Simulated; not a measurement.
A 4-atom cell of Sr₂NCl started from a crystallographic database, relaxed with r2SCAN: 4 runs in a PAW code, each a construction of maximally localised Wannier functions. The symmetry is R-3m (No. 166, trigonal); conventional cell a = 3.889 Å, c = 21.102 Å, 23.03 Å³ an atom. Sr is surrounded by 3 N at 2.61 Å and 3 Cl at 3.13 Å; N is surrounded by 6 Sr at 2.61 Å; Cl is surrounded by 6 Sr at 3.13 Å. No spin polarisation and no zero-point or thermal motion.

```xyz
4
Lattice="1.9443 1.1225 7.0339 -1.9443 1.1225 7.0339 0.0000 -2.2450 7.0339" Properties=species:S:1:pos:R:3 pbc="T T T"
Sr    0.0000    0.0000    4.8576
Sr    0.0000    0.0000   16.2442
N     0.0000    0.0000   10.5509
Cl    0.0000    0.0000    0.0000
```

Windows count from the top of the filled bands; a dash means that no such window was set (without an outer window there is no disentanglement). Rows marked drawn have settings drawn at random (some not listed).

```tsv
functional	SCF mesh	trial orbitals	functions	mesh	window (eV)	frozen (eV)	settings	Ω total (Å²)	Ω invariant (Å²)	largest spread (Å²)	least projectability	interpolation miss of the model's filled bands (eV, to the nearest computed level)
PBE	6×6×6	Cl p, N p	6	6×6×6	–	–	chosen	11.28	11.22	2.25	0.76	0.011
r2SCAN	6×6×6	Cl p, N p	6	6×6×6	–	–	chosen	10.90	10.85	2.16	0.78	0.007
HSE06	6×6×6	Cl p, N p	6	6×6×6	–	–	chosen	10.76	10.71	2.12	0.79	–
PBE	6×6×6	Cl p, N p (loose tolerance)	6	6×6×6	–	–	drawn	11.29	11.22	2.28	0.76	0.011
```

A dash in the last column means that the miss wasn't evaluated.

Spin-orbit coupling is left out.

Time and hardware: 4 timed runs behind this (inputs of 4 atoms) needed 3.1 s to 5 min of wall time each, on 4 threads of Arm Neoverse V2. Launch command: `dft run input.yaml --threads 4 --pin off --max-ram 3686MiB --backend cpu --events-out ev --progress --plain --runs-dir out`. The hosts were shared with other jobs. The program was a development build.
